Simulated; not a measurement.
**How much do the gradients of LaPO₄ depend on the method?**

Cell: an entry of the Crystallography Open Database (COD), ions relaxed with PBE at fixed cell.

Space group P2_1/c (No. 14); a = 6.5034, b = 7.0705, c = 8.2804 Å, β = 126.59°.

| site | Wyckoff | site symmetry | x | y | z |
| --- | --- | --- | --- | --- | --- |
| La | 4e | 1 | 0.8202 | 0.1598 | 0.7188 |
| P | 4e | 1 | 0.3095 | 0.1639 | 0.6961 |
| O9 | 4e | 1 | 0.1964 | 0.0070 | 0.7522 |
| O13 | 4e | 1 | 0.1174 | 0.3328 | 0.6191 |
| O17 | 4e | 1 | 0.3303 | 0.1077 | 0.5251 |
| O21 | 4e | 1 | 0.5865 | 0.2146 | 0.8734 |

One atom of each set is listed.

First run. All values are calculated (DFT, PBE, plane waves and PAW, scalar-relativistic, 420 eV cutoff, Γ-centred 5×3×4 k-points, Fermi–Dirac smearing 0.02 eV), not measured.

```
site  V_zz (10²¹ V/m²)     η
  La              9.96  0.60
   P             -0.86  0.69
  O9              8.38  0.23
 O13              7.75  0.13
 O17              7.79  0.17
 O21              8.16  0.26
```

Second run. The same atoms and settings, except that the functional is r2SCAN and the cutoff is 500 eV.

(1) Given the first result, estimate the second.

Results:

(1) 

```json
{"site": "La", "V_zz": "10.35", "η": "0.58", "change of V_zz": "+0.39"}
{"site": "P", "V_zz": "-0.98", "η": "0.69", "change of V_zz": "-0.12"}
{"site": "O9", "V_zz": "8.55", "η": "0.21", "change of V_zz": "+0.17"}
{"site": "O13", "V_zz": "7.99", "η": "0.12", "change of V_zz": "+0.24"}
{"site": "O17", "V_zz": "8.00", "η": "0.14", "change of V_zz": "+0.21"}
{"site": "O21", "V_zz": "8.37", "η": "0.22", "change of V_zz": "+0.21"}
```

The largest change of V_zz is on La, from 9.96 to 10.35. In per cent, |V_zz| changes by +4 on La, +15 on P, +2 to +3 on O (all sites that start above 0.5).

Without spin–orbit coupling (the program notes it for La) the gradients can shift by some per cent, and by up to a factor of two, as the program warns.
For the second run: The largest force is 0.6 eV/Å, so the atoms aren't at the calculated equilibrium and relaxing them would move these values.

Of two timed runs behind this (inputs of 24 atoms), the shorter needed 3.3 min of wall time and the longer 5 min, on one thread of Intel Xeon Platinum 8259CL (Skylake/Cascade Lake). Launch command: `dft run input.yaml --threads 1 --pin off --max-ram 3072MiB --backend cpu --events-out ev --progress --plain --runs-dir out`. The hosts were shared, and the program was a development build.
